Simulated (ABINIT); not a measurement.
Input of an ABINIT 10.8.3 (patched build) run:

File run.abi:

```
ndtset 2

pp_dirpath "./"
pseudos "Ta.GGA_PBE-JTH.xml, C.GGA_PBE-JTH.xml"

acell 3.1437967492 3.1437967492 3.1437967492 Angstrom
rprim
     0.0000000000     0.7071067812     0.7071067812
     0.7071067812     0.0000000000     0.7071067812
     0.7071067812     0.7071067812     0.0000000000
ntypat 2
znucl 73 6
natom 2
typat 1 2
xred
     0.0000000000     0.0000000000     0.0000000000
     0.5000000000     0.5000000000     0.5000000000

ecut 19.0
pawecutdg 38.0

ixc -106131

occopt 3
tsmear 0.00183747

nstep 100

iomode 3
prtwf 0
prteig 0
prtebands 0
prtden1 1
prtvha1 1
prtvclmb1 1
prtpot1 1

kptopt1 1
ngkpt1 10 10 10
nshiftk1 1
shiftk1 0.0 0.0 0.0
nband1 13
tolvrs1 1.0e-9

iscf2 -2
getden2 1
nband2 19
nbdbuf2 4
tolwfr2 1.0e-11
kptopt2 -9
ndivsm2 6
prteig2 1
prtvol2 -3
kptbounds2
     0.0000000000     0.0000000000     0.0000000000
     0.5000000000     0.0000000000     0.5000000000
     0.5000000000     0.2500000000     0.7500000000
     0.3750000000     0.3750000000     0.7500000000
     0.0000000000     0.0000000000     0.0000000000
     0.5000000000     0.5000000000     0.5000000000
     0.6250000000     0.2500000000     0.6250000000
     0.5000000000     0.2500000000     0.7500000000
     0.5000000000     0.5000000000     0.5000000000
     0.3750000000     0.3750000000     0.7500000000
```

Potentials or basis: JTH PAW PBE v2.0.

Run with:

```sh
$ abinit run.abi > log 2>&1
```

(1) What does it give for the pressure?

(2) Estimate the band gap on the k mesh.

Answers

(1) 17.0 GPa.

(2) none (metal or under the smearing width).

Caveat: so large a pressure means that the cell lies far from this level's equilibrium, or that cutoff or potentials fall short; the potentials were made for another functional, which shifts forces and pressure; spin-orbit coupling is left out, which moves the levels of the heavy elements.

Time and hardware: the BLYP band structure behind this (2 atoms in its input) took 50 s (wall time) on one thread of Intel Xeon Platinum 8259CL (Skylake/Cascade Lake). The host was shared with other jobs.
